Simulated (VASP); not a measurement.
Set up this calculation in VASP 6.6.1, as the native input.

```yaml
Task: single point
Functional: PBEsol
Potentials_or_basis: VASP PAW PBE potentials, release 64 (Hg, F)
Cutoff: 520 eV
k_mesh: 2 × 2 × 2
Occupations: gaussian, width 0.1 eV
Spin: no spin polarisation
Dipole_correction: no
Further_INCAR_settings: ALGO = Fast; EDIFF = 1e-07; NBANDS = 27
```

The structure of HgF lies in POSCAR:

```
HgF
1.0
   -2.0665151194      2.0665151194      6.1543756289
    2.0665151194     -2.0665151194      6.1543756289
    2.0665151194      2.0665151194     -6.1543756289
Hg F
2 2
Direct
    0.1110000000      0.1110000000      0.0000000000
    0.8890000000      0.8890000000      0.0000000000
    0.3230000000      0.3230000000      0.0000000000
    0.6770000000      0.6770000000      0.0000000000
```

The input as run:

INCAR

```
PREC     = Accurate       # precision mode
ENCUT    = 520            # plane-wave cutoff, eV
EDIFF    = 1E-7           # SCF threshold, eV
ISMEAR   = 0              # smearing method
SIGMA    = 0.1            # smearing width, eV
LREAL    = F              # projectors in reciprocal space
LASPH    = T              # aspherical terms in the spheres
NELM     = 100            # most SCF steps
ALGO     = Fast           # electronic algorithm
ISIF     = 2              # what is computed and relaxed
LWAVE    = F              # write WAVECAR
LCHARG   = F              # write CHGCAR
GGA      = PS             # functional
NBANDS   = 27             # bands
```

KPOINTS

```
regular mesh
0
Gamma
  2 2 2
```

Potentials or basis: VASP PAW PBE potentials, release 64 (Hg, F).

Launch:

```sh
$ cat potpaw_PBE.64/Hg/POTCAR potpaw_PBE.64/F/POTCAR > POTCAR
$ mpirun -np 1 vasp_std > vasp.out
```

It gave:

```yaml
Pressure: -9.5 GPa
Largest_force: 0.840 eV/Å
Band_gap_on_the_k_mesh: 0.63 eV, indirect (least direct gap 0.97 eV)
```

Caveat: the k mesh is coarse (spacing up to 1.07 Å⁻¹), so the values aren't converged; the PAW data sets were made with another functional, which shifts forces and pressure a little; spin-orbit coupling is left out, which moves the levels of the heavy elements.

It took 69 s on 1 thread of Intel(R) Xeon(R) Platinum 8488C (Sapphire Rapids), on a shared host, peak memory 0.37 GiB.
